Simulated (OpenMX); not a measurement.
# Au (P-1) in OpenMX: convergence with VNA

Aim: find how far VNA must go before the results for Au settle, at LDA. This setting moves, with any that are tied to it; all else stays.

Everything below comes from runs of OpenMX 3.8.5. Logs are shortened: lines on timing, memory, paths and dates and some standing lists are left out, and cuts for length are marked.

**1. The cell of the first run**

The typed cell holds 2 atoms: a = 2.900 Å, b = 2.900 Å, c = 4.880 Å, α = 90.00°, β = 90.00°, γ = 120.00°.

This isn't the form of Au at room conditions, which is fcc.

The cell isn't the ideal one: atoms moved at random, drawn with an rms of 0.1 Å.

**2. With VNA 1 3**

Au.dat

```
System.CurrrentDirectory             ./
System.Name                          Au
DATA.PATH                            ./DFT_DATA13
level.of.stdout                      1
level.of.fileout                     0
Species.Number                       1
<Definition.of.Atomic.Species
  Au  Au7.0-s3p2d2           Au_CA13
Definition.of.Atomic.Species>

Atoms.Number                         2
Atoms.SpeciesAndCoordinates.Unit     Ang
<Atoms.SpeciesAndCoordinates
    1  Au    1.3659739500    0.8336560589    1.1608397600   8.500  8.500
    2  Au    0.0048299500    1.5928192972    3.6605953600   8.500  8.500
Atoms.SpeciesAndCoordinates>

Atoms.UnitVectors.Unit               Ang
<Atoms.UnitVectors
     2.9000000000    0.0000000000    0.0000000000
    -1.4500000000    2.5114736710    0.0000000000
     0.0000000000    0.0000000000    4.8800000000
Atoms.UnitVectors>

scf.XcType                           LDA
scf.SpinPolarization                 off
scf.ElectronicTemperature            580.226
scf.energycutoff                     400.0
scf.maxIter                          100
scf.EigenvalueSolver                 band
scf.Kgrid                            9 9 5
scf.Mixing.Type                      rmm-diisk
scf.Init.Mixing.Weight               0.05
scf.Min.Mixing.Weight                0.001
scf.Max.Mixing.Weight                0.3
scf.Mixing.History                   25
scf.Mixing.StartPulay                8
scf.criterion                        1.0e-8
scf.stress.tensor                    on
MD.Type                              nomd
scf.BufferL.VNA                      1
scf.RadialF.VNA                      3
```

Potentials or basis: OpenMX 2013 LDA set, Au7.0-s3p2d2, grid cutoff 400 Ry.

Run with:

```console
openmx Au.dat -nt 1 > Au.std
```

It took 50 s on 1 thread of Intel Xeon 6975P-C (Granite Rapids), shared host; peak memory 0.53 GiB.

What came out:

| Quantity | Value |
| --- | --- |
| Free energy | -5747.0315 eV |
| Pressure | -4.4 GPa |
| Largest force | 0.434 eV/Å |
| Band gap on the k mesh | none (metal or under the smearing width) |

**3. With VNA 2 4**

Edit Au.dat of step 2 so:

```diff
@@ -40,3 +40,3 @@
 MD.Type                              nomd
-scf.BufferL.VNA                      1
-scf.RadialF.VNA                      3
+scf.BufferL.VNA                      2
+scf.RadialF.VNA                      4
```

Potentials or basis: OpenMX 2013 LDA set, Au7.0-s3p2d2, grid cutoff 400 Ry.

Run with:

```console
openmx Au.dat -nt 1 > Au.std
```

It took 51 s on 1 thread of Intel Xeon 6975P-C (Granite Rapids), shared host; peak memory 0.54 GiB.

What came out:

| Quantity | Value |
| --- | --- |
| Free energy | -5747.1533 eV |
| Pressure | -4.9 GPa |
| Largest force | 0.461 eV/Å |
| Band gap on the k mesh | none (metal or under the smearing width) |

**4. With VNA 3 6**

Edit Au.dat of step 3 so:

```diff
@@ -40,3 +40,3 @@
 MD.Type                              nomd
-scf.BufferL.VNA                      2
-scf.RadialF.VNA                      4
+scf.BufferL.VNA                      3
+scf.RadialF.VNA                      6
```

Run with:

```console
openmx Au.dat -nt 1 > Au.std
```

It took 57 s on 1 thread of Intel Xeon 6975P-C (Granite Rapids), shared host; peak memory 0.56 GiB.

Results:

```yaml
Free_energy: -5747.1955 eV
Pressure: -5.5 GPa
Largest_force: 0.457 eV/Å
Band_gap_on_the_k_mesh: none (metal or under the smearing width)
```

**5. With VNA 4 8**

Edit Au.dat of step 4 so:

```diff
@@ -40,3 +40,3 @@
 MD.Type                              nomd
-scf.BufferL.VNA                      3
-scf.RadialF.VNA                      6
+scf.BufferL.VNA                      4
+scf.RadialF.VNA                      8
```

Run with:

```console
openmx Au.dat -nt 1 > Au.std
```

It took 66 s on 1 thread of Intel Xeon 6975P-C (Granite Rapids), shared host; peak memory 0.62 GiB.

What came out:

```
Free energy            : -5747.2318 eV
Pressure               : -6.1 GPa
Largest force          : 0.453 eV/Å
Band gap on the k mesh : none (metal or under the smearing width)
```

**6. With VNA 5 10**

Edit Au.dat of step 5 so:

```diff
@@ -40,3 +40,3 @@
 MD.Type                              nomd
-scf.BufferL.VNA                      4
-scf.RadialF.VNA                      8
+scf.BufferL.VNA                      5
+scf.RadialF.VNA                      10
```

Potentials or basis: OpenMX 2013 LDA set, Au7.0-s3p2d2, grid cutoff 400 Ry.

Run with:

```console
openmx Au.dat -nt 1 > Au.std
```

It took 81 s on 1 thread of Intel Xeon 6975P-C (Granite Rapids), shared host; peak memory 0.59 GiB.

Results:

```yaml
Free_energy: -5747.2395 eV
Pressure: -6.2 GPa
Largest_force: 0.449 eV/Å
Band_gap_on_the_k_mesh: none (metal or under the smearing width)
```

**7. With VNA 6 12**

Edit Au.dat of step 6 so:

```diff
@@ -40,3 +40,3 @@
 MD.Type                              nomd
-scf.BufferL.VNA                      5
-scf.RadialF.VNA                      10
+scf.BufferL.VNA                      6
+scf.RadialF.VNA                      12
```

Run with:

```console
openmx Au.dat -nt 1 > Au.std
```

Wall time 93 s (1 thread of Intel Xeon 6975P-C (Granite Rapids), shared host); peak memory 0.66 GiB.

What came out:

```
Free energy            : -5747.2465 eV
Pressure               : -6.2 GPa
Largest force          : 0.447 eV/Å
Band gap on the k mesh : none (metal or under the smearing width)
```

**8. With VNA 6 16**

Edit Au.dat of step 7 so:

```diff
@@ -41,2 +41,2 @@
 scf.BufferL.VNA                      6
-scf.RadialF.VNA                      12
+scf.RadialF.VNA                      16
```

Potentials or basis: OpenMX 2013 LDA set, Au7.0-s3p2d2, grid cutoff 400 Ry.

Run with:

```console
openmx Au.dat -nt 1 > Au.std
```

Au.out:

```text
Required cutoff energy (Ryd) for 3D-grids = 400.0000
      Used cutoff energy (Ryd) for 3D-grids = 394.3550, 394.3550, 417.7966
  Num. of grids of a-, b-, and c-axes = 30, 30, 60

  Num.Grid1.    30
  Num.Grid2.    30
  Num.Grid3.    60

  Cell_Volume =    239.851786074937 (Bohr^3)
  GridVol     =      0.004441699742 (Bohr^3)
  Cell vectors (bohr) of the grid cell (gtv)
    gtv_a =  0.182673512229,  0.000000000000,  0.000000000000
    gtv_b = -0.091336756115,  0.158199902191,  0.000000000000
    gtv_c =  0.000000000000,  0.000000000000,  0.153697713738
    |gtv_a| =  0.182673512229
    |gtv_b| =  0.182673512231
    |gtv_c| =  0.153697713738

***********************************************************

***********************************************************
                  SCF history at MD= 1
***********************************************************

   SCF=   1  NormRD=  1.000000000000  Uele= -32.598945022038
   SCF=   2  NormRD=  1.024542292266  Uele= -32.706091398803
   SCF=   3  NormRD=  0.988830963456  Uele= -32.746090262649
   SCF=   4  NormRD=  0.582591066951  Uele= -33.219029396767
   SCF=   5  NormRD=  0.371950978554  Uele= -33.458112226446
   SCF=   6  NormRD=  0.250835562390  Uele= -33.580910277046
   SCF=   7  NormRD=  0.174194118008  Uele= -33.645180948889
   SCF=   8  NormRD=  0.122563263950  Uele= -33.679592219889
   SCF=   9  NormRD=  0.005891982096  Uele= -33.726202665342
   SCF=  10  NormRD=  0.000914859459  Uele= -33.726770336526
   SCF=  11  NormRD=  0.000612125735  Uele= -33.726554492314
   SCF=  12  NormRD=  0.000003342683  Uele= -33.726538046676
   SCF=  13  NormRD=  0.000000428457  Uele= -33.726538517790
   SCF=  14  NormRD=  0.000000021863  Uele= -33.726538627338
   SCF=  15  NormRD=  0.000000002477  Uele= -33.726538632294

***********************************************************
        Total energy (Hartree) at MD = 1
***********************************************************

  Uele.        -33.726538632294

  Ukin.         78.899372608991
  UH0.       -2788.013833510263
  UH1.           0.015407433064
  Una.         -58.400801121528
  Unl.         -23.086923738338
  Uxc0.        -15.442558331178
  Uxc1.        -15.442558331178
  Ucore.      2610.264481149195
  Uhub.          0.000000000000
  Ucs.           0.000000000000
  Uzs.           0.000000000000
  Uzo.           0.000000000000
  Uef.           0.000000000000
  UvdW           0.000000000000
  Utot.       -211.207413841236
[... 119 lines left out ...]
   23    0.73553454610498   0.73553454610498
   24    0.79122068758117   0.79122068758117
   [... 14 higher levels ...]

***********************************************************
                   Mulliken populations
***********************************************************

  Total spin moment (muB)   0.000000000

                    Up spin      Down spin     Sum           Diff
      1   Au      8.500000000  8.500000000  17.000000000   0.000000000
      2   Au      8.500000000  8.500000000  17.000000000   0.000000000

 Sum of MulP: up   =    17.00000 down          =    17.00000
              total=    34.00000 ideal(neutral)=    34.00000

  Decomposed Mulliken populations

    1   Au          Up spin      Down spin     Sum           Diff
            multiple
  s           0    0.378581246  0.378581246   0.757162492   0.000000000
   sum over m      0.378581246  0.378581246   0.757162492   0.000000000
  s           1   -0.003446781 -0.003446781  -0.006893561   0.000000000
   sum over m     -0.003446781 -0.003446781  -0.006893561   0.000000000
  s           2    0.004361178  0.004361178   0.008722357   0.000000000
   sum over m      0.004361178  0.004361178   0.008722357   0.000000000
   sum over m+mul  0.379495643  0.379495643   0.758991287   0.000000000
  px          0    0.992332683  0.992332683   1.984665367   0.000000000
  py          0    0.992399629  0.992399629   1.984799257   0.000000000
  pz          0    0.992639567  0.992639567   1.985279134   0.000000000
   sum over m      2.977371879  2.977371879   5.954743758   0.000000000
  px          1    0.121474157  0.121474157   0.242948313   0.000000000
  py          1    0.120395282  0.120395282   0.240790565   0.000000000
  pz          1    0.116553276  0.116553276   0.233106551   0.000000000
   sum over m      0.358422714  0.358422714   0.716845429   0.000000000
   sum over m+mul  3.335794594  3.335794594   6.671589187   0.000000000
  d3z^2-r^2   0    0.938896123  0.938896123   1.877792246   0.000000000
  dx^2-y^2    0    0.947540482  0.947540482   1.895080964   0.000000000
  dxy         0    0.948279561  0.948279561   1.896559122   0.000000000
  dxz         0    0.958098708  0.958098708   1.916197416   0.000000000
  dyz         0    0.963172238  0.963172238   1.926344476   0.000000000
   sum over m      4.755987112  4.755987112   9.511974225   0.000000000
  d3z^2-r^2   1    0.005758388  0.005758388   0.011516777   0.000000000
  dx^2-y^2    1    0.004837035  0.004837035   0.009674071   0.000000000
  dxy         1    0.004540489  0.004540489   0.009080978   0.000000000
  dxz         1    0.006187186  0.006187186   0.012374371   0.000000000
  dyz         1    0.007399553  0.007399553   0.014799105   0.000000000
   sum over m      0.028722651  0.028722651   0.057445301   0.000000000
   sum over m+mul  4.784709763  4.784709763   9.569419526   0.000000000

    2   Au          Up spin      Down spin     Sum           Diff
            multiple
  s           0    0.378581246  0.378581246   0.757162492   0.000000000
   sum over m      0.378581246  0.378581246   0.757162492   0.000000000
  s           1   -0.003446781 -0.003446781  -0.006893561   0.000000000
   sum over m     -0.003446781 -0.003446781  -0.006893561   0.000000000
  s           2    0.004361178  0.004361178   0.008722357   0.000000000
   sum over m      0.004361178  0.004361178   0.008722357   0.000000000
   sum over m+mul  0.379495643  0.379495643   0.758991287   0.000000000
  px          0    0.992332683  0.992332683   1.984665367   0.000000000
  py          0    0.992399629  0.992399629   1.984799257   0.000000000
  pz          0    0.992639567  0.992639567   1.985279134   0.000000000
   sum over m      2.977371879  2.977371879   5.954743758   0.000000000
  px          1    0.121474157  0.121474157   0.242948313   0.000000000
  py          1    0.120395282  0.120395282   0.240790565   0.000000000
  pz          1    0.116553276  0.116553276   0.233106551   0.000000000
   sum over m      0.358422714  0.358422714   0.716845429   0.000000000
   sum over m+mul  3.335794594  3.335794594   6.671589187   0.000000000
  d3z^2-r^2   0    0.938896123  0.938896123   1.877792246   0.000000000
  dx^2-y^2    0    0.947540482  0.947540482   1.895080964   0.000000000
  dxy         0    0.948279561  0.948279561   1.896559122   0.000000000
  dxz         0    0.958098708  0.958098708   1.916197416   0.000000000
  dyz         0    0.963172238  0.963172238   1.926344476   0.000000000
   sum over m      4.755987112  4.755987112   9.511974225   0.000000000
  d3z^2-r^2   1    0.005758388  0.005758388   0.011516777   0.000000000
  dx^2-y^2    1    0.004837035  0.004837035   0.009674071   0.000000000
  dxy         1    0.004540489  0.004540489   0.009080978   0.000000000
  dxz         1    0.006187186  0.006187186   0.012374371   0.000000000
  dyz         1    0.007399553  0.007399553   0.014799105   0.000000000
   sum over m      0.028722651  0.028722651   0.057445301   0.000000000
   sum over m+mul  4.784709763  4.784709763   9.569419526   0.000000000

***********************************************************
       xyz-coordinates (Ang) and forces (Hartree/Bohr)
***********************************************************

<coordinates.forces
  2
    1    Au     1.36597   0.83366   1.16084   0.001504618337 -0.000991487457  0.008498335834
    2    Au     0.00483   1.59282   3.66060  -0.001504618337  0.000991487457 -0.008498335834
coordinates.forces>

***********************************************************
       Fractional coordinates of the final structure
***********************************************************

     1     Au     0.63699500000437   0.33193900000873   0.23787700000000
     2     Au     0.31877399999988   0.63421699999976   0.75012200000000
```

Au.std:

```text
*******************************************************
 Welcome to OpenMX   Ver. 3.8.5
 Copyright (C), 2002-2014, T. Ozaki
 OpenMX comes with ABSOLUTELY NO WARRANTY.
 This is free software, and you are welcome to
 redistribute it under the constitution of the GNU-GPL.
*******************************************************
[... 210 lines left out ...]
  Uzs   =       0.000000000000
  Uzo   =       0.000000000000
  Uef   =       0.000000000000
  UvdW  =       0.000000000000
  Utot  =    -211.207413841236

*******************************************************
             MD or geometry opt. at MD = 1
*******************************************************

outputting data on grids to files...

The calculation was normally finished.
```

It took 1.8 min on 1 thread of Intel Xeon 6975P-C (Granite Rapids), shared host; peak memory 0.74 GiB.

What came out:

```yaml
Free_energy: -5747.2483 eV
Pressure: -6.2 GPa
Largest_force: 0.447 eV/Å
Band_gap_on_the_k_mesh: none (metal or under the smearing width)
```

**9. The series at a glance**

| VNA | energy less the tightest run, at zero smearing (meV/atom) | pressure (GPa) | largest force (eV/Å) | SCF cycles | CPU time (s) | peak memory (GiB) |
| --- | --- | --- | --- | --- | --- | --- |
| 1 3 | 108.40 | -4.39 | 0.434 | 15 | 49 | 0.53 |
| 2 4 | 47.51 | -4.91 | 0.461 | 15 | 51 | 0.54 |
| 3 6 | 26.38 | -5.49 | 0.457 | 15 | 56 | 0.56 |
| 4 8 | 8.22 | -6.12 | 0.453 | 15 | 65 | 0.62 |
| 5 10 | 4.38 | -6.18 | 0.449 | 15 | 77 | 0.59 |
| 6 12 | 0.89 | -6.23 | 0.447 | 15 | 92 | 0.66 |
| 6 16 | 0.00 | -6.25 | 0.447 | 15 | 110 | 0.74 |

Against the tightest run, the energy stays within 1 meV/atom from 6 12 on; the pressure stays within 0.1 GPa from 5 10 on; the largest force stays within 0.005 eV/Å from 5 10 on. The tightest run that finished is the yardstick and may itself not be fully converged.

Caveats: the basis of atomic orbitals isn't converged, which shifts pressures, moduli and gaps.
